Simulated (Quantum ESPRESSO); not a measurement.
# HgTe (I-4m2) in Quantum ESPRESSO: settings compared

The runs below take HgTe through band structure, single point, equation of state, with PBEsol, LDA.

Everything below comes from runs of Quantum ESPRESSO 7.5. Logs are shortened: lines on timing, memory, paths and dates and some standing lists are left out, and cuts for length are marked.

### 1 The structure

Symmetry: I-4m2, No. 119, tetragonal system. The conventional cell has a = 6.091 Å, b = 6.091 Å, c = 3.119 Å, α = 90.00°, β = 90.00°, γ = 90.00°. Hg (site symmetry -4m2) is surrounded by 2 Hg at 3.12 Å and 4 Te at 3.14 Å. Around Te (site symmetry -4m2) lie 2 Te at 3.12 Å and 4 Hg at 3.14 Å.

Measurements of this composition are mostly on another form, of space group No. 216.

### 2 Band structure, PBEsol

Contents of pw.in:

```
&CONTROL
  calculation = 'scf'
  prefix = 'pwscf'
  outdir = './tmp'
  pseudo_dir = './pseudo'
  tprnfor = .true.
  tstress = .true.
  disk_io = 'low'
/
&SYSTEM
  ibrav = 0
  celldm(1) = 8
  nat = 2
  ntyp = 2
  ecutwfc = 45
  ecutrho = 360
  nbnd = 15
  occupations = 'smearing'
  smearing = 'fd'
  degauss = 0.00367493
/
&ELECTRONS
  conv_thr = 4d-10
  electron_maxstep = 120
  mixing_beta = 0.5
/
ATOMIC_SPECIES
Hg   200.5920 hg_pbesol_v1.uspp.F.UPF
Te   127.6000 te_pbesol_v1.uspp.F.UPF
CELL_PARAMETERS alat
 -0.7194194442923   0.7194194442923   0.3683572270003
  0.7194194442923  -0.7194194442923   0.3683572270003
  0.7194194442923   0.7194194442923  -0.3683572270003
ATOMIC_POSITIONS crystal
Hg     0.7500000000    0.2500000000    0.5000000000
Te     0.0000000000    0.0000000000    0.0000000000
K_POINTS automatic
10 10 10 0 0 0
```

Contents of bands.in:

```
&CONTROL
  calculation = 'bands'
  prefix = 'pwscf'
  outdir = './tmp'
  pseudo_dir = './pseudo'
  disk_io = 'low'
  verbosity = 'high'
/
&SYSTEM
  ibrav = 0
  celldm(1) = 8
  nat = 2
  ntyp = 2
  ecutwfc = 45
  ecutrho = 360
  nbnd = 15
  occupations = 'smearing'
  smearing = 'fd'
  degauss = 0.00367493
/
&ELECTRONS
  conv_thr = 1d-08
  electron_maxstep = 120
  mixing_beta = 0.5
  diago_full_acc = .true.
  startingwfc = 'random'
/
ATOMIC_SPECIES
Hg   200.5920 hg_pbesol_v1.uspp.F.UPF
Te   127.6000 te_pbesol_v1.uspp.F.UPF
CELL_PARAMETERS alat
 -0.7194194442923   0.7194194442923   0.3683572270003
  0.7194194442923  -0.7194194442923   0.3683572270003
  0.7194194442923   0.7194194442923  -0.3683572270003
ATOMIC_POSITIONS crystal
Hg     0.7500000000    0.2500000000    0.5000000000
Te     0.0000000000    0.0000000000    0.0000000000
K_POINTS crystal
60
 0.0000000000  0.0000000000  0.0000000000 1
 0.0000000000  0.0000000000  0.1000000000 1
 0.0000000000  0.0000000000  0.2000000000 1
 0.0000000000  0.0000000000  0.3000000000 1
 0.0000000000  0.0000000000  0.4000000000 1
 0.0000000000  0.0000000000  0.5000000000 1
-0.1000000000  0.1000000000  0.5000000000 1
-0.2000000000  0.2000000000  0.5000000000 1
-0.3000000000  0.3000000000  0.5000000000 1
-0.4000000000  0.4000000000  0.5000000000 1
-0.5000000000  0.5000000000  0.5000000000 1
-0.4375000000  0.4375000000  0.4375000000 1
-0.3750000000  0.3750000000  0.3750000000 1
-0.3125000000  0.3125000000  0.3125000000 1
-0.2500000000  0.2500000000  0.2500000000 1
-0.1875000000  0.1875000000  0.1875000000 1
-0.1250000000  0.1250000000  0.1250000000 1
-0.0625000000  0.0625000000  0.0625000000 1
 0.0000000000  0.0000000000  0.0000000000 1
 0.0315541150  0.0315541150 -0.0315541150 1
 0.0631082299  0.0631082299 -0.0631082299 1
 0.0946623449  0.0946623449 -0.0946623449 1
 0.1262164599  0.1262164599 -0.1262164599 1
 0.1577705748  0.1577705748 -0.1577705748 1
 0.1893246898  0.1893246898 -0.1893246898 1
 0.2208788048  0.2208788048 -0.2208788048 1
 0.2524329197  0.2524329197 -0.2524329197 1
 0.2839870347  0.2839870347 -0.2839870347 1
 0.3155411497  0.3155411497 -0.3155411497 1
 0.3046176247  0.3046176247 -0.2212842914 1
 0.2936940998  0.2936940998 -0.1270274331 1
 0.2827705748  0.2827705748 -0.0327705748 1
 0.2718470499  0.2718470499  0.0614862834 1
 0.2609235249  0.2609235249  0.1557431417 1
 0.2500000000  0.2500000000  0.2500000000 1
 0.1875000000  0.3125000000  0.1875000000 1
 0.1250000000  0.3750000000  0.1250000000 1
 0.0625000000  0.4375000000  0.0625000000 1
 0.0000000000  0.5000000000  0.0000000000 1
-0.0788852874  0.5461147126  0.0788852874 1
-0.1577705748  0.5922294252  0.1577705748 1
-0.2366558623  0.6383441377  0.2366558623 1
-0.3155411497  0.6844588503  0.3155411497 1
-0.3418924140  0.6581075860  0.3418924140 1
-0.3682436783  0.6317563217  0.3682436783 1
-0.3945949427  0.6054050573  0.3945949427 1
-0.4209462070  0.5790537930  0.4209462070 1
-0.4472974713  0.5527025287  0.4472974713 1
-0.4736487357  0.5263512643  0.4736487357 1
-0.5000000000  0.5000000000  0.5000000000 1
 0.0000000000  0.0000000000  0.5000000000 1
 0.0277777778  0.0277777778  0.4722222222 1
 0.0555555556  0.0555555556  0.4444444444 1
 0.0833333333  0.0833333333  0.4166666667 1
 0.1111111111  0.1111111111  0.3888888889 1
 0.1388888889  0.1388888889  0.3611111111 1
 0.1666666667  0.1666666667  0.3333333333 1
 0.1944444444  0.1944444444  0.3055555556 1
 0.2222222222  0.2222222222  0.2777777778 1
 0.2500000000  0.2500000000  0.2500000000 1
```

Potentials or basis: GBRV 1.5 PBEsol.

Launch:

```
> OMP_NUM_THREADS=1 mpirun -n 2 pw.x -nk 2 -in pw.in > pw.out
> OMP_NUM_THREADS=1 mpirun -n 2 pw.x -nk 2 -in bands.in > bands.out
```

pw.out:

```text
This program is part of the open-source Quantum ESPRESSO suite
     for quantum simulation of materials; please cite
[... 13 lines left out ...]
     --------------------
     sticks:   dense  smooth     PW     G-vecs:    dense   smooth      PW
     Sum        1373     687    251                44989    15953    3411

     Using Slab Decomposition

     bravais-lattice index     =            0
     lattice parameter (alat)  =       8.0000  a.u.
     unit-cell volume          =     390.4483 (a.u.)^3
     number of atoms/cell      =            2
     number of atomic types    =            2
     number of electrons       =        18.00
     number of Kohn-Sham states=           15
     kinetic-energy cutoff     =      45.0000  Ry
     charge density cutoff     =     360.0000  Ry
     scf convergence threshold =      4.0E-10
     mixing beta               =       0.5000
     number of iterations used =            8  plain     mixing
     Exchange-correlation= SLA  PW   PSX  PSC
                           (   1   4  10   8   0   0   0)

     celldm(1)=   8.000000  celldm(2)=   0.000000  celldm(3)=   0.000000
     celldm(4)=   0.000000  celldm(5)=   0.000000  celldm(6)=   0.000000

     crystal axes: (cart. coord. in units of alat)
               a(1) = (  -0.719419   0.719419   0.368357 )
               a(2) = (   0.719419  -0.719419   0.368357 )
               a(3) = (   0.719419   0.719419  -0.368357 )

     reciprocal axes: (cart. coord. in units 2 pi/alat)
               b(1) = (  0.000000  0.695005  1.357378 )
               b(2) = (  0.695005  0.000000  1.357378 )
               b(3) = (  0.695005  0.695005  0.000000 )

     PseudoPot. # 1 for Hg read from file:
     hg_pbesol_v1.uspp.F.UPF
     Pseudo is Ultrasoft + core correction, Zval = 12.0
     Generated by new atomic code, or converted to UPF format
     Using radial grid of  985 points,  6 beta functions with:
                l(1) =   0
                l(2) =   0
                l(3) =   1
                l(4) =   1
                l(5) =   2
                l(6) =   2
     Q(r) pseudized with  8 coefficients,  rinner =    2.000   2.000   2.000
                                                       2.000   2.000

     PseudoPot. # 2 for Te read from file:
     te_pbesol_v1.uspp.F.UPF
     Pseudo is Ultrasoft + core correction, Zval =  6.0
     Generated by new atomic code, or converted to UPF format
     Using radial grid of  891 points,  5 beta functions with:
                l(1) =   0
                l(2) =   0
                l(3) =   1
                l(4) =   1
                l(5) =   2
     Q(r) pseudized with  6 coefficients,  rinner =    1.800   1.800   1.800
                                                       1.800   1.800

     atomic species   valence    mass     pseudopotential
     Hg               12.00   200.59200     Hg( 1.00)
     Te                6.00   127.60000     Te( 1.00)

      8 Sym. Ops. (no inversion) found

   Cartesian axes

     site n.     atom                  positions (alat units)
         1        Hg     tau(   1) = (   0.0000000   0.7194194   0.1841786  )
         2        Te     tau(   2) = (   0.0000000   0.0000000   0.0000000  )

     number of k points=   102  Fermi-Dirac smearing, width (Ry)=  0.0037

     Number of k-points >= 100: set verbosity='high' to print them.

     Dense  grid:    44989 G-vectors     FFT dimensions: (  54,  54,  54)

     Smooth grid:    15953 G-vectors     FFT dimensions: (  40,  40,  40)

     Initial potential from superposition of free atoms

     starting charge      17.9997, renormalised to      18.0000
     Starting wfcs are   13 randomized atomic wfcs +    2 random wfcs

     Self-consistent Calculation

     iteration #  1     ecut=    45.00 Ry     beta= 0.50
     Davidson diagonalization with overlap
     ethr =  1.00E-02,  avg # of iterations =  4.9

     Threshold (ethr) on eigenvalues was too large:
     Diagonalizing with lowered threshold

     Davidson diagonalization with overlap
     ethr =  2.62E-04,  avg # of iterations =  2.9

     total energy              =    -133.93851726 Ry
     estimated scf accuracy    <       0.04544177 Ry

     iteration #  2     ecut=    45.00 Ry     beta= 0.50
     Davidson diagonalization with overlap
     ethr =  2.52E-04,  avg # of iterations =  2.0

     total energy              =    -133.95065871 Ry
     estimated scf accuracy    <       0.02181886 Ry

     iteration #  3     ecut=    45.00 Ry     beta= 0.50
     Davidson diagonalization with overlap
     ethr =  1.21E-04,  avg # of iterations =  1.8

     total energy              =    -133.95460709 Ry
     estimated scf accuracy    <       0.00062084 Ry

     iteration #  4     ecut=    45.00 Ry     beta= 0.50
     Davidson diagonalization with overlap
     ethr =  3.45E-06,  avg # of iterations =  6.7

     total energy              =    -133.95469996 Ry
     estimated scf accuracy    <       0.00002833 Ry

     iteration #  5     ecut=    45.00 Ry     beta= 0.50
     Davidson diagonalization with overlap
     ethr =  1.57E-07,  avg # of iterations =  3.8

     total energy              =    -133.95471370 Ry
     estimated scf accuracy    <       0.00000215 Ry

     iteration #  6     ecut=    45.00 Ry     beta= 0.50
     Davidson diagonalization with overlap
     ethr =  1.19E-08,  avg # of iterations =  2.9

     total energy              =    -133.95471406 Ry
     estimated scf accuracy    <       0.00000037 Ry

     iteration #  7     ecut=    45.00 Ry     beta= 0.50
     Davidson diagonalization with overlap
     ethr =  2.07E-09,  avg # of iterations =  2.2

     total energy              =    -133.95471413 Ry
     estimated scf accuracy    <       0.00000002 Ry

     iteration #  8     ecut=    45.00 Ry     beta= 0.50
     Davidson diagonalization with overlap
     ethr =  1.25E-10,  avg # of iterations =  3.6

     total energy              =    -133.95471414 Ry
     estimated scf accuracy    <          5.8E-09 Ry

     iteration #  9     ecut=    45.00 Ry     beta= 0.50
     Davidson diagonalization with overlap
     ethr =  3.23E-11,  avg # of iterations =  2.0

     End of self-consistent calculation

     Number of k-points >= 100: set verbosity='high' to print the bands.

     the Fermi energy is     7.7811 ev

!    total energy              =    -133.95471414 Ry
     estimated scf accuracy    <          5.5E-11 Ry
     smearing contrib. (-TS)   =      -0.00073658 Ry
     internal energy E=F+TS    =    -133.95397757 Ry

     The total energy is F=E-TS. E is the sum of the following terms:
     one-electron contribution =     -20.88661387 Ry
     hartree contribution      =      24.31003917 Ry
     xc contribution           =     -52.99413199 Ry
     ewald contribution        =     -84.38327088 Ry

     convergence has been achieved in   9 iterations

     Forces acting on atoms (cartesian axes, Ry/au):

     atom    1 type  1   force =     0.00000000    0.00000000    0.00000000
     atom    2 type  2   force =     0.00000000    0.00000000    0.00000000

     Total force =     0.000000     Total SCF correction =     0.000000

     Computing stress (Cartesian axis) and pressure

          total   stress  (Ry/bohr**3)                   (kbar)     P=      -32.98
  -0.00032124  -0.00000000   0.00000000          -47.26       -0.00        0.00
  -0.00000000  -0.00032124   0.00000000           -0.00      -47.26        0.00
   0.00000000   0.00000000  -0.00003010            0.00        0.00       -4.43

=------------------------------------------------------------------------------=
   JOB DONE.
=------------------------------------------------------------------------------=
```

Wall time 28 s (2 MPI ranks of AMD EPYC 9R45 (Zen 5), shared host); peak memory 0.38 GiB.

Results:

```
Free energy            : -1822.5467 eV
Pressure               : -3.3 GPa
Band gap on the k mesh : none (metal or under the smearing width)
```

Stress tensor (GPa, compression positive):
```
-4.73  0.00  0.00
 0.00 -4.73  0.00
 0.00  0.00 -0.44
```

Levels at the corners of the path, in eV from the Fermi level:
```
point  band 7  band 8  band 9  band 10  band 11  band 12
    Γ   -3.47   -2.37   -2.37     3.57     4.60     7.01
    X   -6.03   -0.81    1.55     1.92     2.90     3.47
    M   -4.40   -4.28   -4.28     3.24     7.31     8.04
    Γ   -3.47   -2.37   -2.37     3.57     4.60     7.01
    Z   -3.68   -2.13   -2.13    -2.09     4.05     5.67
    P   -4.47   -2.77   -1.75     2.23     3.14     5.45
    N   -4.46   -1.88   -1.03    -0.15     3.24     3.77
   Z1   -3.68   -2.13   -2.13    -2.09     4.05     5.67
    M   -4.40   -4.28   -4.28     3.24     7.31     8.04
    X   -6.03   -0.81    1.55     1.92     2.90     3.47
    P   -4.47   -2.77   -1.75     2.23     3.14     5.45
```

Caveat: spin-orbit coupling is left out, which moves the levels of the heavy elements.

### 3 Single point, LDA, 27.19 Å³/atom

Contents of pw.in:

```
&CONTROL
  calculation = 'scf'
  prefix = 'pwscf'
  outdir = './tmp'
  pseudo_dir = './pseudo'
  tstress = .true.
  disk_io = 'nowf'
/
&SYSTEM
  ibrav = 0
  nat = 2
  ntyp = 2
  ecutwfc = 45
  ecutrho = 360
  nbnd = 15
  occupations = 'smearing'
  smearing = 'fd'
  degauss = 0.00367493
/
&ELECTRONS
  conv_thr = 4d-10
  electron_maxstep = 120
  mixing_beta = 0.5
/
ATOMIC_SPECIES
Hg   200.5920 hg_lda_v1.uspp.F.UPF
Te   127.6000 te_lda_v1.uspp.F.UPF
CELL_PARAMETERS angstrom
  -2.9834303915    2.9834303915    1.5275763738
   2.9834303915   -2.9834303915    1.5275763738
   2.9834303915    2.9834303915   -1.5275763738
ATOMIC_POSITIONS crystal
Hg     0.7500000000    0.2500000000    0.5000000000
Te     0.0000000000    0.0000000000    0.0000000000
K_POINTS automatic
10 10 10 0 0 0
```

Potentials or basis: GBRV 1.5 LDA.

Launch:

```
> OMP_NUM_THREADS=1 mpirun -n 2 pw.x -nk 2 -in pw.in > pw.out
```

Wall time 16 s (2 MPI ranks of AMD EPYC 9R45 (Zen 5), shared host); peak memory 0.36 GiB.

It converged, with:

* Free energy: -1823.8984 eV
* Pressure: -2.3 GPa
* Band gap on the k mesh: none (metal or under the smearing width)

### 4 Single point, LDA, 27.77 Å³/atom

Edit pw.in of step 3 so:

```diff
@@ -28,5 +28,5 @@
 CELL_PARAMETERS angstrom
-  -2.9834303915    2.9834303915    1.5275763738
-   2.9834303915   -2.9834303915    1.5275763738
-   2.9834303915    2.9834303915   -1.5275763738
+  -3.0044411569    3.0044411569    1.5383343083
+   3.0044411569   -3.0044411569    1.5383343083
+   3.0044411569    3.0044411569   -1.5383343083
 ATOMIC_POSITIONS crystal
```

Launch:

```
> OMP_NUM_THREADS=1 mpirun -n 2 pw.x -nk 2 -in pw.in > pw.out
```

Wall time 16 s (2 MPI ranks of AMD EPYC 9R45 (Zen 5), shared host); peak memory 0.38 GiB.

The run converged. Its results:

* Free energy: -1823.8781 eV
* Pressure: -3.3 GPa
* Band gap on the k mesh: none (metal or under the smearing width)

### 5 Single point, LDA, 28.35 Å³/atom

Edit pw.in of step 4 so:

```diff
@@ -28,5 +28,5 @@
 CELL_PARAMETERS angstrom
-  -3.0044411569    3.0044411569    1.5383343083
-   3.0044411569   -3.0044411569    1.5383343083
-   3.0044411569    3.0044411569   -1.5383343083
+  -3.0251620955    3.0251620955    1.5489438457
+   3.0251620955   -3.0251620955    1.5489438457
+   3.0251620955    3.0251620955   -1.5489438457
 ATOMIC_POSITIONS crystal
```

Launch:

```
> OMP_NUM_THREADS=1 mpirun -n 2 pw.x -nk 2 -in pw.in > pw.out
```

Wall time 16 s (2 MPI ranks of AMD EPYC 9R45 (Zen 5), shared host); peak memory 0.38 GiB.

The run converged. Its results:

```yaml
Free_energy: -1823.8515 eV
Pressure: -4.1 GPa
Band_gap_on_the_k_mesh: none (metal or under the smearing width)
```

### 6 Single point, LDA, 28.93 Å³/atom

Edit pw.in of step 5 so:

```diff
@@ -28,5 +28,5 @@
 CELL_PARAMETERS angstrom
-  -3.0251620955    3.0251620955    1.5489438457
-   3.0251620955   -3.0251620955    1.5489438457
-   3.0251620955    3.0251620955   -1.5489438457
+  -3.0456030000    3.0456030000    1.5594100000
+   3.0456030000   -3.0456030000    1.5594100000
+   3.0456030000    3.0456030000   -1.5594100000
 ATOMIC_POSITIONS crystal
```

Potentials or basis: GBRV 1.5 LDA.

Launch:

```
> OMP_NUM_THREADS=1 mpirun -n 2 pw.x -nk 2 -in pw.in > pw.out
```

Run time: 16 s. Hardware: 2 MPI ranks of AMD EPYC 9R45 (Zen 5), shared host; peak memory 0.38 GiB.

Results (log left out):

| Property | Result |
| --- | --- |
| Free energy | -1823.8192 eV |
| Pressure | -4.8 GPa |
| Band gap on the k mesh | none (metal or under the smearing width) |

### 7 Single point, LDA, 29.51 Å³/atom

Edit pw.in of step 6 so:

```diff
@@ -28,5 +28,5 @@
 CELL_PARAMETERS angstrom
-  -3.0456030000    3.0456030000    1.5594100000
-   3.0456030000   -3.0456030000    1.5594100000
-   3.0456030000    3.0456030000   -1.5594100000
+  -3.0657731441    3.0657731441    1.5697375195
+   3.0657731441   -3.0657731441    1.5697375195
+   3.0657731441    3.0657731441   -1.5697375195
 ATOMIC_POSITIONS crystal
```

Launch:

```
> OMP_NUM_THREADS=1 mpirun -n 2 pw.x -nk 2 -in pw.in > pw.out
```

Wall time 16 s (2 MPI ranks of AMD EPYC 9R45 (Zen 5), shared host); peak memory 0.38 GiB.

Results (log left out):

```yaml
Free_energy: -1823.7820 eV
Pressure: -5.5 GPa
Band_gap_on_the_k_mesh: none (metal or under the smearing width)
```

### 8 Single point, LDA, 30.09 Å³/atom

Edit pw.in of step 7 so:

```diff
@@ -28,5 +28,5 @@
 CELL_PARAMETERS angstrom
-  -3.0657731441    3.0657731441    1.5697375195
-   3.0657731441   -3.0657731441    1.5697375195
-   3.0657731441    3.0657731441   -1.5697375195
+  -3.0856813198    3.0856813198    1.5799309059
+   3.0856813198   -3.0856813198    1.5799309059
+   3.0856813198    3.0856813198   -1.5799309059
 ATOMIC_POSITIONS crystal
```

Launch:

```
> OMP_NUM_THREADS=1 mpirun -n 2 pw.x -nk 2 -in pw.in > pw.out
```

Wall time 17 s (2 MPI ranks of AMD EPYC 9R45 (Zen 5), shared host); peak memory 0.34 GiB.

The run converged. Its results:

```
Free energy            : -1823.7407 eV
Pressure               : -6.0 GPa
Band gap on the k mesh : none (metal or under the smearing width)
```

### 9 Single point, LDA, 30.66 Å³/atom

Edit pw.in of step 8 so:

```diff
@@ -28,5 +28,5 @@
 CELL_PARAMETERS angstrom
-  -3.0856813198    3.0856813198    1.5799309059
-   3.0856813198   -3.0856813198    1.5799309059
-   3.0856813198    3.0856813198   -1.5799309059
+  -3.1053358708    3.1053358708    1.5899944314
+   3.1053358708   -3.1053358708    1.5899944314
+   3.1053358708    3.1053358708   -1.5899944314
 ATOMIC_POSITIONS crystal
```

Potentials or basis: GBRV 1.5 LDA.

Launch:

```
> OMP_NUM_THREADS=1 mpirun -n 2 pw.x -nk 2 -in pw.in > pw.out
```

Run time: 17 s. Hardware: 2 MPI ranks of AMD EPYC 9R45 (Zen 5), shared host; peak memory 0.34 GiB.

Results (log left out):

| Quantity | Value |
| --- | --- |
| Free energy | -1823.6958 eV |
| Pressure | -6.5 GPa |
| Band gap on the k mesh | none (metal or under the smearing width) |

### 10 Equation of state, LDA

Potentials or basis: GBRV 1.5 LDA.

No new run: the results of the series are fitted here.

Results:

```
Equilibrium volume                        : 26.07 Å³/atom (rough: see the caveat)
Bulk modulus at fixed shape and positions : 61 GPa (rough)
```

Energy against volume, from the lowest point:
| volume (Å³/atom) | energy (meV/atom) |
| --- | --- |
| 27.193 | 0.00 |
| 27.772 | 10.12 |
| 28.351 | 23.45 |
| 28.929 | 39.60 |
| 29.508 | 58.17 |
| 30.086 | 78.83 |
| 30.665 | 101.27 |

Caveat: the minimum lies near or beyond the end of the volumes run; the cell was scaled at fixed shape and fractional positions, which overstates the stiffness of a crystal with free parameters, most of all of layers and chains.

### 11 The reference run

An earlier run on the cell as given: functional PBEsol; potentials or basis GBRV 1.5 PBEsol; cutoff 612 eV; density cutoff 4898 eV; k mesh 10 × 10 × 10; occupations fermi-dirac, width 0.05 eV; no spin polarisation.

- Pressure: -3.3 GPa
- Band gap on the k mesh: none (metal or under the smearing width)

### 12 The runs side by side

```csv
task,level,potentials or basis,form of the LDA correlation,gap on the mesh (eV),pressure (GPa)
band structure,PBEsol,GBRV 1.5 PBEsol,-,none,-3.3
equation of state,LDA,GBRV 1.5 LDA,PZ81,-,-
single point,PBEsol,GBRV 1.5 PBEsol,-,none,-3.3
```

Alike in all rows: no spin polarisation; cell as given; k mesh 10 × 10 × 10; cutoff (eV) 612; smearing fermi-dirac 0.05 eV.

Caveats: spin-orbit coupling is left out, which moves the levels of the heavy elements (some runs); the minimum lies near or beyond the end of the volumes run (some runs); the cell was scaled at fixed shape and fractional positions, which overstates the stiffness of a crystal with free parameters, most of all of layers and chains (some runs).

Absolute energies hang on the potentials; compare differences alone.
